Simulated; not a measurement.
H2O on a (111) slab of TaC (Fm-3m (No. 225)), 6 planes, outer planes Ta (top) and C (bottom), 1 a cell of 34.2 Å², relaxed and still whole (its atoms last):

```yaml
crystal:
  lattice:
    - [6.28552, 0.00000, 0.00000]
    - [-3.14276, 5.44342, 0.00000]
    - [0.00000, 0.00000, 24.41513]
  atoms:
    - { symbol: C, position: [0.16667, 0.33333, 0.32767] }
    - { symbol: C, position: [0.16667, 0.83333, 0.32767] }
    - { symbol: C, position: [0.66667, 0.33333, 0.32767] }
    - { symbol: C, position: [0.66667, 0.83333, 0.32767] }
    - { symbol: Ta, position: [0.33333, 0.16667, 0.38022] }
    - { symbol: Ta, position: [0.33333, 0.66667, 0.38022] }
    - { symbol: Ta, position: [0.83333, 0.16667, 0.38022] }
    - { symbol: Ta, position: [0.83333, 0.66667, 0.38022] }
    - { symbol: C, position: [0.50000, 0.50000, 0.43277] }
    - { symbol: C, position: [0.50000, 0.00000, 0.43277] }
    - { symbol: C, position: [0.00000, 0.50000, 0.43277] }
    - { symbol: C, position: [0.00000, 0.00000, 0.43277] }
    - { symbol: Ta, position: [0.66708, 0.33352, 0.48666] }
    - { symbol: Ta, position: [0.66701, 0.83349, 0.48634] }
    - { symbol: Ta, position: [0.16618, 0.33347, 0.48680] }
    - { symbol: Ta, position: [0.16612, 0.83264, 0.48680] }
    - { symbol: C, position: [0.83429, 0.66594, 0.54015] }
    - { symbol: C, position: [0.83441, 0.16828, 0.54015] }
    - { symbol: C, position: [0.33166, 0.66579, 0.54040] }
    - { symbol: C, position: [0.33338, 0.16667, 0.54005] }
    - { symbol: Ta, position: [0.99876, 0.49937, 0.58962] }
    - { symbol: Ta, position: [0.99905, 0.99942, 0.58721] }
    - { symbol: Ta, position: [0.50120, 0.50146, 0.58723] }
    - { symbol: Ta, position: [0.50123, 0.99970, 0.58721] }
    - { symbol: O, position: [0.01247, 0.50433, 0.68386] }
    - { symbol: H, position: [0.12352, 0.68211, 0.68864] }
    - { symbol: H, position: [0.11717, 0.42973, 0.68796] }
```

Theory: DFT PBE+D3(BJ), scalar-relativistic, plane waves, PAW. Settings: cutoff 420 eV, Γ-centred mesh 4×4×1 on the computed 27-atom cell, Gaussian smearing of 0.10 eV; no spin polarisation. The cell repeats along c with a dipole correction in the vacuum.

It binds with 0.96 eV a molecule against the clean slab and the free molecule (no zero-point or thermal terms); its shortest contact is O–Ta 2.30 Å. Take first-order desorption with no barrier to adsorption, no reaction on the face and an assumed prefactor of 10^13 s⁻¹.

**Question.** How long does a molecule stay at 300 K?

**Answer.** τ = ν⁻¹·exp(E/k_BT) with k_BT = 0.0259 eV: E/k_BT = 37.1, so τ ≈ 1×10^3 s. It outlasts a purge of seconds.

**Question.** Where does its peak lie in a desorption experiment heated at 2 K/s?

**Answer.** The peak obeys E/(k_B·T_p²) = (ν/β)·exp(−E/k_BT_p). Solving gives T_p ≈ 352 K (E/k_BT_p = 31.6). An error of 0.1 eV in E moves it by about 37 K, and larger molecules have larger prefactors, which lowers it.

**Question.** Is this physisorption or chemisorption?

**Answer.** The tightest contact, O–Ta 2.30 Å, is 0.98 times the sum of covalent radii, and deformation and lateral interaction add up to +0.02 eV. This is chemisorption.

The molecule may also break up before it leaves, which wasn't tried.

Wall times, where recorded: PBE+D3(BJ) cell relaxation (2 atoms), 4.9 s on 4 threads; PBE+D3(BJ) single point (3 runs, 3 to 27 atoms), 2.2 to 20 s each on 4 threads; PBE+D3(BJ) relaxation (4 runs, 3 to 27 atoms), 55 s to 12 min each on 1 to 4 threads. They ran on Intel Xeon Platinum 8375C (Ice Lake) or Intel Xeon at 2.7 GHz (where recorded). Launch command of the longest: `dft run input.yaml --threads 4 --pin off --max-ram 12288MiB --backend cpu --events-out ev --progress --plain --runs-dir out`. The times give a sense of scale, and aren't a controlled comparison. Some hosts were shared, and the program was a development build.
